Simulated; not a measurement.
BP (F-43m), comparing deformations

Theory: DFT r2SCAN, scalar-relativistic, plane waves, PAW. The runs took a 500 eV cutoff, a Γ-centred 10×10×10 mesh and Gaussian smearing (0.05 eV). No spin polarisation. Energies are free energies at this smearing, counted from the undisturbed cell; pressure is positive in compression.

The undisturbed cell (as given, not relaxed at this level; it stands at -0.2 GPa):

```
B P
1.0
     0.00000    2.26900    2.26900
     2.26900    0.00000    2.26900
     2.26900    2.26900    0.00000
B P
1 1
Direct
  0.00000 0.00000 0.00000
  0.75000 0.75000 0.75000
```

The cell is strained by ε times a Voigt pattern (xx, yy, zz, yz, xz, xy; engineering shear) with fractional coordinates fixed. τ = (1/V0) dE/dε comes from the stress tensor. Of each scan, only the three points used here are listed.

```
           pattern        ε  τ (GPa)
(0, 1, 0, 0, 0, 0)  -0.0050    -1.65
(0, 1, 0, 0, 0, 0)   0.0000     0.16
(0, 1, 0, 0, 0, 0)   0.0050     1.96
(0, 0, 0, 0, 1, 0)  -0.0025    -0.53
(0, 0, 0, 0, 1, 0)   0.0000     0.00
(0, 0, 0, 0, 1, 0)   0.0025     0.53
(1, 1, 0, 0, 0, 0)  -0.0050    -4.08
(1, 1, 0, 0, 0, 0)   0.0000     0.33
(1, 1, 0, 0, 0, 0)   0.0050     4.60
```

Task: Which constants do the scans give, and which deformation costs least for the same size of strain tensor?

Result: The slope dτ/dε at zero (parabola through three points) is pᵀCp: (0, 1, 0, 0, 0, 0) gives C11 = 361 GPa; (0, 0, 0, 0, 1, 0) gives C44 = 213 GPa; (1, 1, 0, 0, 0, 0) gives 2(C11 + C12) = 868 GPa. The size of the strain tensor, ε:ε, is ε² times 1.0, 0.5, 2.0. Per unit of it the stiffnesses are 361, 427, 434 GPa, so (0, 1, 0, 0, 0, 0) is the softest of these: at ε:ε = (1 %)² the quadratic term costs 1.31 meV/atom against 1.58 for the stiffest. These are clamped-ion values.

Task: What else follows for this cubic crystal?

Result: From the unrounded slopes C11 = 360.6 and C12 = 73.2 GPa, so B = (C11 + 2 C12)/3 = 169 GPa and the Poisson ratio for a pull along a cube edge is C12/(C11 + C12) = 0.17.

Task: How anisotropic is this cubic crystal?

Result: Zener's ratio 2 C44/(C11 − C12) = 1.49 with clamped ions; it is 1 for an isotropic solid.

Forces appear on the atoms along this scan, and letting them relax would lower the energy and soften the response.

Timing: 27 of the runs behind this (r2SCAN single point; inputs of 2 atoms) took 2.9 to 19 s of wall time each (median 4.8 s), on one thread of various AMD EPYC and Intel Xeon processors. Launch command: `dft run input.yaml --threads 1 --pin off --max-ram 2560MiB --backend cpu --events-out ev --progress --plain --runs-dir out`. The hosts were shared, so the times are rough. The program was a development build.
